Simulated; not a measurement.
Mg2Ge:

```
CELL_PARAMETERS angstrom
0.00000 3.18900 3.18900
3.18900 0.00000 3.18900
3.18900 3.18900 0.00000
ATOMIC_POSITIONS crystal
Ge 0.00000 0.00000 0.00000
Mg 0.75000 0.75000 0.75000
Mg 0.25000 0.25000 0.25000
```

```yaml
Program: an electronic-structure code
Task: relaxation of cell and atoms
Functional: RPBE
Potentials_or_basis: built-in PAW
Cutoff: "420 eV (not typed: the program's choice for these potentials)"
k_mesh: 7 × 7 × 7
Occupations: fermi-dirac, width 0.05 eV
Spin: no spin polarisation
```

At the start: volume 21.62 Å³/atom.

Q: How do energy, volume and symmetry change on relaxing?

A: It ends after 4 steps and the volume is 22.72 Å³/atom (+5.1 %); space group Fm-3m (No. 225, to 0.05 Å).

Step by step:
```csv
step,energy change (eV),largest force (eV/Å),volume (Å³)
1,0.0000,0.0000,64.86
2,-0.0236,0.0000,68.80
3,-0.0247,0.0000,68.17
4,-0.0249,0.0000,68.17
```

Final structure:
```
Ge Mg
1.0
     0.00000    3.24230    3.24230
     3.24230    0.00000    3.24230
     3.24230    3.24230    0.00000
Ge Mg
1 2
Direct
  0.00000 0.00000 0.00000
  0.75000 0.75000 0.75000
  0.25000 0.25000 0.25000
```

Caveat: the plane-wave basis is chosen anew once the cell has moved, so the energies of steps on either side of that aren't comparable; the PAW data sets come from PBE, with cores solved anew for the run's functional, which leaves a small shift of forces and pressure.

Cost: a run of the RPBE cell relaxation behind this (3 atoms in its input) needed 4.9 s of wall time on one thread of Intel Xeon at 2.3 GHz, with a peak memory of 0.37 GiB. Command: `dft run input.yaml --threads 1 --pin off --max-ram 3584MiB --backend cpu --events-out ev --progress --plain --runs-dir out`. The host was shared with other jobs. The program was a development build.
